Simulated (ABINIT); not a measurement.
## LuH2: single point with PBE

Crystal: LuH2.

```
Lu H
1.0
     0.00000    2.51650    2.51650
     2.51650    0.00000    2.51650
     2.51650    2.51650    0.00000
Lu H
1 2
Cartesian
  0.0000 0.0000 0.0000
  3.7748 3.7748 3.7748
  1.2583 1.2583 1.2583
```

```yaml
Program: ABINIT 10.8.3 (patched build)
Task: single point
Functional: PBE
Potentials_or_basis: JTH PAW PBE v2.0
Cutoff: 680 eV
k_mesh: 9 × 9 × 9
Occupations: fermi-dirac, width 0.05 eV
Spin: no spin polarisation
```

- Pressure: -0.5 GPa
- Band gap on the k mesh: none (metal or under the smearing width)
- Valence electrons inside the program's atomic spheres: Lu 22.74; H 0.46

Levels at points of the mesh, in eV from the Fermi level:
| k point | band 9 | band 10 | band 11 | band 12 | band 13 | band 14 | band 15 | band 16 | band 17 | band 18 |
| --- | --- | --- | --- | --- | --- | --- | --- | --- | --- | --- |
| (0.00, 0.00, 0.00) | -4.90 | -4.83 | -4.83 | -4.83 | -0.27 | 1.42 | 1.42 | 1.42 | 4.23 | 4.23 |

Run time: 99 s on 1 thread of Arm Neoverse V1, on a shared host, peak memory 0.17 GiB.

Spin-orbit coupling is left out, which matters for the levels of Lu.
